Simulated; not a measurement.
# CsB3H3, one structure, two calculations

Cell: a computed structure from the Materials Project (it need not be an observed phase) whose atoms were relaxed with PBE, the cell held.

Space group Fm-3m (No. 225); a = 9.7296 Å.

| site | Wyckoff | site symmetry | x | y | z |
| --- | --- | --- | --- | --- | --- |
| Cs | 8c | -43m | 0.2500 | 0.2500 | 0.2500 |
| B | 24e | 4m.m | 0.5000 | 0.8743 | 0.5000 |
| H | 24e | 4m.m | 0.5000 | 0.5000 | 0.7499 |

One atom of each set is listed; the run and its k-mesh use a cell of 14 atoms with edges of 6.88, 6.88, 6.88 Å.

First run. Method: Kohn–Sham DFT, PBE, plane waves and PAW, scalar-relativistic, 420 eV cutoff, Γ-centred 6×6×6 k-points, Fermi–Dirac smearing 0.05 eV.

| site | V_zz (10²¹ V/m²) | η |
| --- | --- | --- |
| B | -0.47 | 0.00 |
| H | 1.90 | 0.00 |

Second run. The same atoms and settings, except that the functional is r2SCAN and the cutoff is 500 eV.

Problem. Given the first result, estimate the second.

Solution. 

```tsv
site	V_zz	η	change of V_zz
B	-0.45	0.00	+0.02
H	1.90	0.00	0.00
```

No V_zz moves by more than 0.02. Sites without a gradient aren't listed.

Run times: of two timed runs behind this (inputs of 14 atoms), the shorter needed 17 s of wall time and the longer 28 s, on one thread of Arm Neoverse V1. Launch command: `dft run input.yaml --threads 1 --pin off --max-ram 2560MiB --backend cpu --events-out ev --progress --plain --runs-dir out`. The hosts were shared, and the program was a development build.
